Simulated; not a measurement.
Take a crystal in which Zr has been replaced by Pd on all its sites, with the cell rescaled by a rough guess (in some cases also distorted within its space group) and nothing relaxed:

```
Pd S
1.0
     3.48003    0.00000    0.00000
    -1.74002    3.01380    0.00000
     0.00000    0.00000    5.60832
Pd S
1 2
Direct
  0.00000 0.00000 0.00000
  0.33333 0.66667 0.24920
  0.66667 0.33333 0.75080
```

The calculation used an electronic-structure code, DFT PBE, scalar-relativistic, plane waves, PAW.

Cutoff 420 eV; k points 12×12×6 on the computed 3-atom cell (Γ-centred); Gaussian smearing, width 0.02 eV; no spin polarisation.

Q: What pressure does the cell carry?

A: The pressure is -3.4 GPa (positive in compression), so the cell would contract.

Q: Is it a metal on this mesh?

A: No: the gap is 0.19 eV, the least direct gap 0.48 eV.

Q: What is its energy against the elements in their standard states?

A: -0.121 eV/atom at this unrelaxed geometry, with the elements in the same functional.

The cell holds layers, and where no dispersion correction was added their binding is poorly described.

Timing: 3 timed runs behind this took 4.8 to 25 s of wall time each, on 1 to 10 threads of Intel Xeon Platinum 8259CL (Skylake/Cascade Lake), where recorded. For example: PBE single point, 5.9 s on one thread. Some hosts were shared, and the program was a development build.
